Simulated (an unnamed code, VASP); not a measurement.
## PtS2 in VASP and in the unnamed code

```
CELL_PARAMETERS angstrom
3.54320 0.00000 0.00000
-1.77160 3.06850 0.00000
0.00000 0.00000 5.03880
ATOMIC_POSITIONS crystal
Pt 0.00000 0.00000 0.00000
S 0.66667 0.33333 0.77300
S 0.33333 0.66667 0.22700
```

Alike in both runs: task relaxation of cell and atoms; functional PBE; k mesh 9 × 9 × 5; occupations fermi-dirac, width 0.05 eV; no spin polarisation.

|  | VASP | unnamed code |
| --- | --- | --- |
| version | VASP 6.6.1 | unnamed code |
| potentials or method | VASP PAW PBE potentials, release 54 (Pt, S) | unnamed-code PAW |
| plane-wave cutoff (eV) | 600 | 420 |
| valence electrons in the cell | 22 | 30 |

```tsv
	VASP	unnamed code	unnamed code less VASP
gap on the k mesh at the Fermi level, each at its own relaxed structure (eV)	1.51	1.57	+0.058
relaxed volume (Å³/atom)	23.22	23.99	+0.771
relaxed cell length with the largest relative difference (Å)	6.294	6.496	+0.2013
energy change over the relaxation (meV/atom)	-63	-67	-4.5
```

The two sets of potentials don't hold the same shells in valence.

Caveats: the volume moved by over 15 %; spin-orbit coupling is left out, which moves the levels of the heavy elements; this functional lacks dispersion, which binds the layers, so the pressure and a relaxed spacing across them are unreliable, and here the layers came unbound; an odd mesh through Γ misses points on the zone boundary, where band edges often lie (VASP); the volume moved by +27 % from the deposited cell, more than functionals usually miss (VASP); odd divisions of the mesh miss points on the zone boundary, where band edges often lie, so the gap on the mesh can be too wide (unnamed code); the plane-wave basis is chosen anew once the cell has moved, so the energies of steps on either side of that aren't comparable (unnamed code). Zero-point motion and thermal expansion aren't in these numbers.

Run times:

|  | VASP | unnamed code |
| --- | --- | --- |
| wall time | not given | 37 s |
| run on | 1 core | 2 threads |
| processor | AMD EPYC 9R45 (Zen 5) | Arm Neoverse V1 |
| launch command | `mpirun -np 1 vasp_std > vasp.out` | `dft run input.yaml --threads 2 --pin off --max-ram 5632MiB --backend cpu --events-out ev --progress --plain --runs-dir out` |

Each time is that of a single run on a host shared with other jobs, which can slow it. The unnamed code's time covers its whole relaxation, of 18 steps. The unnamed code was a development build.
